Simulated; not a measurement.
Crystal: Na2S.

```xyz
3
Lattice="0.0000 3.2735 3.2735 3.2735 0.0000 3.2735 3.2735 3.2735 0.0000" Properties=species:S:1:pos:R:3 pbc="T T T"
S     0.0000    0.0000    0.0000
Na    4.9102    4.9102    4.9102
Na    1.6367    1.6367    1.6367
```

Base run:

| Property | Result |
| --- | --- |
| Program | unnamed code |
| Functional | PBE |
| Potentials or basis | all-electron LAPW, scalar-relativistic |
| Cutoff | 144 eV (chosen from the basis error) |
| Basis error allowed | 0.002 eV/atom |
| k mesh | 7 × 7 × 7 |
| Occupations | fermi-dirac, width 0.05 eV |
| Spin | no spin polarisation |

Its results: band gap on the k mesh 2.48 eV, direct; pressure 0.3 GPa.

Q: After a change of settings the same cell gave: band gap on the k mesh 2.36 eV, direct; pressure -0.6 GPa. Which change was it?
A. functional from PBE to PBEsol
B. functional from PBE to r2SCAN
C. functional from PBE to LDA

A: A.

PBEsol binds more tightly than PBE, so the same cell stands under less pressure.

Timing: 4 timed runs behind this (inputs of 3 atoms) needed 3.2 to 4.3 s of wall time each, on 2 threads of Arm Neoverse V1 or Arm Neoverse V2. For example: PBEsol band structure, 3.2 s; r2SCAN band structure, 4.3 s. Each time covers all that its run computed. The hosts were shared, and the program was a development build.
